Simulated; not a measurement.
Here is a calculation.

File input.yaml:

```yaml
crystal:
  lattice:
    - [3.98, 0.0, 0.0]
    - [0.0, 3.98, 0.0]
    - [0.0, 0.0, 3.98]
  atoms:
    - { symbol: Tl, position: [0.0, 0.0, 0.0] }
    - { symbol: Br, position: [0.5, 0.5, 0.5] }
hamiltonian:
  xc: b3lyp
  pseudopotentials: { kind: paw }
kpoints:
  mp_grid: { grid: [4, 4, 4] }
  band_path:
    path:
      - [[0.0, 0.0, 0.0], [0.0, 0.5, 0.0], [0.5, 0.5, 0.0], [0.0, 0.0, 0.0], [0.5, 0.5, 0.5], [0.0, 0.5, 0.0]]
      - [[0.5, 0.5, 0.0], [0.5, 0.5, 0.5]]
    npoints: 4
scf:
  occupations: { method: fermi_dirac, width: 0.05 }
  n_extra_bands: 6
output:
  forces: true
  stress: true
  eigenvalues: true
  fatbands: false
  write_density: true
  write_potential: true
  elf: true
  volumetric_format: npy
```

Potentials or basis: built-in PAW.

Launch:

```sh
$ dft run input.yaml --threads 2 --pin off --max-ram 5632MiB --backend cpu --events-out ev --progress --plain --runs-dir out
```

(1) Estimate the pressure.

(2) What does it give for the band gap on the k mesh?

Answers

(1) 2.9 GPa.

(2) 3.05 eV, direct.

Caveat: spin-orbit coupling is left out, which as a rule narrows the gap of such compounds by several tenths of an eV; the PAW data sets come from PBE, with cores solved anew for the run's functional, which leaves a small shift of forces and pressure; the thresholds are loose for stress.

The B3LYP band structure behind this (2 atoms in its input) took 5.4 min (wall time) on 2 threads of Intel Xeon at 2.5 GHz (Skylake/Cascade Lake), with a peak memory of 0.87 GiB. The host was shared, and the program was a development build.
